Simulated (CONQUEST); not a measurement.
BaO under changes of volume

One of the cells (20.797 Å³/atom); the others are scaled copies at fixed shape and fractional positions:

```xyz
4
Lattice="3.8891 0.0000 0.0000 0.0000 3.8891 0.0000 0.0000 0.0000 5.5000" Properties=species:S:1:pos:R:3 pbc="T T T"
Ba    0.0000    0.0000    0.0000
Ba    1.9445    1.9445    2.7500
O     0.0000    0.0000    2.7500
O     1.9445    1.9445    0.0000
```

- Program: CONQUEST 1.3
- Functional: PBEsol
- Potentials or basis: PseudoDojo NC PBEsol, DZP, grid of 48 × 48 × 60 points
- k mesh: 7 × 7 × 5
- Occupations: fermi-dirac, width 0.05 eV
- Spin: no spin polarisation

```csv
volume (Å³/atom),energy over the lowest point (meV/atom),pressure (GPa),gap on the mesh (eV)
19.549,35.15,7.6,1.47
19.965,18.13,5.4,1.57
20.381,7.13,3.2,1.66
20.797,1.38,1.3,1.74
21.213,0.00,-0.3,1.81
21.629,?,?,?
22.045,9.87,-3.3,1.94
```

Task: What does the run at 21.629 Å³/atom give?

Result: Energy over the lowest point 2.98 meV/atom; pressure -2.0 GPa; gap on the mesh 1.88 eV.

Worked out: A Birch-Murnaghan fit of order 3 (a polynomial in V^(-2/3)) to the other rows has its minimum at 21.12 Å³/atom with B0 = V·E''(V) = 84 GPa and B' = 4.6. It gives 3.10 meV/atom at 21.629 Å³/atom, against the run's 2.98, and -dE/dV = -1.9 GPa, against -2.0. A parabola through the other rows of the gap, of slope 3.27 eV per unit of ln V there, gives 1.88 eV, against the run's 1.88.

Energies are extrapolated to zero smearing.

Caveats: spin-orbit coupling is left out, which moves the levels of the heavy elements; an odd mesh through Γ misses points on the zone boundary, where band edges often lie; the basis of atomic orbitals isn't converged, which shifts pressures, moduli and gaps; the run breaks the cell's symmetry a little (some runs).

Timing: 7 timed runs behind this (PBEsol equation of state) needed 3.1 to 4.3 min of wall time each (median 3.5 min), on one thread of Intel Xeon Platinum 8259CL (Skylake/Cascade Lake). Launch command: `OMP_NUM_THREADS=1 Conquest`. The hosts were shared with other jobs, which can slow a run.
